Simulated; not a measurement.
## A series in volume scale on Te

Results calculated with an electronic-structure code, not measured. Periodic Kohn-Sham DFT of a crystal at fixed atoms, scaled to volume_scale times the given cell; pressure positive in compression, energy less spherical unpolarised free atoms, largest_vzz the field gradient of largest size among the nuclei.

The cell before it is scaled or strained (space group C2/m, No. 12):
```
Te
1.0
      4.2341    -2.3712     0.0000
      4.2341     2.3712     0.0000
     -0.1304     0.0000     3.9574
Te
3
Direct
  0.67600 0.67600 0.67500
  0.32400 0.32400 0.32500
  0.00000 0.00000 0.00000
```

Settings of every row: method all-electron LAPW; functional PBE; relativity scalar; k mesh 8x8x8; filling fermi-dirac; smearing width 0.05 eV; basis error target 1 meV/atom; nucleus gaussian.

Atom start moment: 0 on all atoms.

Limits: no spin-orbit coupling on heavy atoms.

```
row  volume scale  V (Å³/atom)  energy less free atoms (eV/atom)  pressure (GPa)
  1          0.94       24.899                           -2.7748          15.942
  2          0.98       25.958                                 ?               ?
  3          0.99       26.223                           -2.8826          10.372
  4             1       26.488                           -2.8989           9.417
  5          1.01       26.753                           -2.9138           8.508
  6          1.02       27.018                           -2.9271           7.644
  7          1.04       27.547                           -2.9497           6.041
  8          1.06       28.076                           -2.9672           4.591
```

Question: what energy less free atoms and pressure should row 2 give?

Worked fit of energy less free atoms. Take u = (V_r/V)^(2/3) − 1 with V_r = 26.753 Å³ an atom, which is twice the finite (Eulerian) strain; such expansions in the strain, on which the Birch-Murnaghan equation of state is built, carry the rest volume and the bulk modulus. The shown rows have u = 0.04904, 0.01343, 0.00666, 0, -0.00655, -0.01931, -0.03167. Least squares give energy less free atoms = −2.91378 + 2.1362 × u + 14.225 × u² eV/atom; a straight line predicts inner rows, each left out in turn, worse (root mean square 0.0085 against 6.3e-05 eV/atom). The rows lie off it by 0.0000, -0.0001, 0.0000, 0.0000, 0.0001, 0.0000, 0.0000. The withheld row has u = 0.02031, so the fit gives −2.91378 + 2.1362 × (0.02031) + 14.225 × (0.02031)² = -2.8645 eV/atom.

The calculation gave -2.8646 eV/atom. The fit lies 0.0001 eV/atom (0.052 % of the column's range) above it, one unit of the last digit.

Worked fit of pressure. Take u = (V_r/V)^(2/3) − 1 with V_r = 26.753 Å³ an atom, which is twice the finite (Eulerian) strain; such expansions in the strain, on which the Birch-Murnaghan equation of state is built, carry the rest volume and the bulk modulus. The shown rows have u = 0.04904, 0.01343, 0.00666, 0, -0.00655, -0.01931, -0.03167. Least squares give pressure = 8.5079 + 134.196 × u + 340.84 × u² + 283.2 × u³ GPa; a parabola predicts inner rows, each left out in turn, worse (root mean square 0.0041 against 0.00079 GPa). The rows lie off it by 0.000, 0.000, 0.000, 0.000, 0.001, -0.001, 0.000. The withheld row has u = 0.02031, so the fit gives 8.5079 + 134.196 × (0.02031) + 340.84 × (0.02031)² + 283.2 × (0.02031)³ = 11.376 GPa.

The calculation gave 11.376 GPa. The fit meets it to the printed digit.

Run times: 8 timed runs behind this (inputs of 3 atoms) took 64 s to 2.1 min of wall time each (median 1.9 min), on one thread of Arm Neoverse V1 or Intel Xeon Platinum 8488C (Sapphire Rapids). Launch command: `dft run input.yaml --threads 1 --pin off --max-ram 4096MiB --backend cpu --events-out ev --progress --plain --runs-dir out`. The hosts were shared with other jobs. The program was a development build.
